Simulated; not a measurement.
## MoPt under changes of volume

One of the cells (15.605 Å³/atom); the others are scaled copies at fixed shape and fractional positions:

```
Pt Mo
1.0
     2.82147    0.00000    0.00000
    -1.41074    2.44347    0.00000
     0.00000    0.00000    4.52709
Pt Mo
1 1
Direct
  0.33333 0.66667 0.50000
  0.66667 0.33333 0.00000
```

The cell comes from a database or a generator and needn't be the stable form of this composition.

```yaml
Program: an electronic-structure code
Functional: HSE06
Potentials_or_basis: built-in PAW
Cutoff: "420 eV (not typed: the program's choice for these potentials)"
k_mesh: 6 × 6 × 4
Occupations: fermi-dirac, width 0.05 eV
Spin: no spin polarisation
```

```tsv
volume (Å³/atom)	energy over the lowest point (meV/atom)	pressure (GPa)
14.669	8.89	8.0
14.981	0.00	1.3
15.293	3.43	-4.7
15.605	17.83	-10.0
15.917	41.95	-14.7
16.230	74.70	-18.9
16.542	?	?
```

Task: What does the run at 16.542 Å³/atom give?

Result: Energy over the lowest point 115.10 meV/atom; pressure -22.5 GPa.

Worked out: A Birch-Murnaghan fit of order 3 (a polynomial in V^(-2/3)) to the other rows has its minimum at 15.04 Å³/atom with B0 = V·E''(V) = 298 GPa and B' = 4.9 at fixed shape and positions, which overstates the stiffness. It gives 114.97 meV/atom at 16.542 Å³/atom, against the run's 115.10, and -dE/dV = -22.5 GPa, against -22.5.

Energies are extrapolated to zero smearing.

Caveats: all runs use coarse meshes; the PAW data sets come from PBE, with cores solved anew for the run's functional, which leaves a small shift of forces and pressure; the thresholds are loose for stress.

Run times: 7 timed runs behind this (HSE06 single point; inputs of 2 atoms) needed 9.1 to 12 s of wall time each (median 10 s), on one NVIDIA H100 GPU, with 2 threads of AMD EPYC 7R13 (Zen 3). The hosts were shared with other jobs. The program was a development build.
